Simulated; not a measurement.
What moves the field gradients of PHPbO4?

Cell of run 1: a computed structure from the Materials Project (it need not be an observed phase), taken as it stands.

Space group Pc (No. 7); a = 4.7895, b = 6.6349, c = 5.8530 Å, β = 96.73°.

```
site  Wyckoff  site symmetry       x       y       z
   H       2a              1  0.5033  0.4883  0.0016
   P       2a              1  0.4945  0.7894  0.7501
  Pb       2a              1  0.9989  0.2016  0.7462
  O7       2a              1  0.3713  0.6501  0.9277
  O8       2a              1  0.6188  0.6538  0.5631
 O11       2a              1  0.2583  0.9217  0.6250
 O12       2a              1  0.7387  0.9166  0.8715
```

One atom of each set is listed.

All runs are DFT with the program (plane waves and PAW, scalar-relativistic unless spin–orbit coupling is named, Γ-centred meshes, Fermi–Dirac smearing where given) in this cell.

Run 1: PBE, atoms as given; 420 eV, 5×3×4 k-points, smearing 0.02 eV.
Run 2: r2SCAN, atoms as given; 500 eV, 5×3×4 k-points, smearing 0.02 eV.
Run 3: PBE with spin–orbit coupling, atoms as given; 420 eV, 5×3×4 k-points, smearing 0.02 eV.

Question: What does each run give, and what moves the gradients most?

Answer: 

```csv
run,Pb V_zz (η),O8 V_zz (η),O11 V_zz (η),O12 V_zz (η)
1,-16.19 (0.59),9.98 (0.65),9.16 (0.67),9.15 (0.65)
2,-17.60 (0.51),10.18 (0.64),9.35 (0.64),9.33 (0.62)
3,-17.02 (0.57),9.99 (0.65),9.12 (0.71),9.09 (0.71)
```

V_zz in 10²¹ V/m²; 4 of the 7 sets of like atoms are followed. Against run 1, the gradient tensors on these sites move by at most 1.41 in run 2 (Pb), 0.83 in run 3 (Pb). Taken one at a time, the functional (r2SCAN with its higher cutoff) moves the tensors on these sites by up to 1.41 (largest principal value of the change, on Pb), spin–orbit coupling by 0.83 (Pb).

In runs 1, 2, 3 the atoms aren't at the calculated equilibrium (largest force 0.25, 0.62, 0.37 eV/Å).

Cost: 3 timed runs behind this (inputs of 14 atoms) took 46 s to 4.4 min of wall time each, on one thread of Intel Xeon Platinum 8375C (Ice Lake). Launch command: `dft run input.yaml --threads 1 --pin off --max-ram 2560MiB --backend cpu --events-out ev --progress --plain --runs-dir out`. The hosts were shared, so the times are rough. The program was a development build.
